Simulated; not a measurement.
Input and command of a plane-wave DFT calculation:

```yaml
crystal:
  lattice:
    - [0.0, 2.1156985656, 2.3272684222]
    - [2.1156985656, 0.0, 2.3272684222]
    - [2.1156985656, 2.1156985656, 0.0]
  atoms:
    - { symbol: Al, position: [0.0, 0.0, 0.0] }
    - { symbol: "N", position: [0.75, 0.75, 0.75] }
basis:
  ecutwfc: 500
kpoints:
  mp_grid: { grid: [10, 10, 10] }
hamiltonian:
  xc: r2scan
scf:
  occupations: { method: gaussian, width: 0.05 }
output:
  forces: true
  stress: true
  eigenvalues: true
```

```bash
dft run input.yaml --threads 1 --pin off --max-ram 2560MiB --backend cpu --events-out ev --progress --plain --runs-dir out
```

Processor: AMD EPYC (Zen 3), 1 thread, on a host shared with other jobs.

Task: Estimate time, memory and problem size.

Result: About 14 s on 1 thread of AMD EPYC (Zen 3), on a shared host, peak memory 0.37 GiB. It solves 8 bands at 102 k points (the mesh reduced by the symmetry that the task leaves, which can be less than the crystal's) with about 549 plane waves, in 6 SCF iterations.
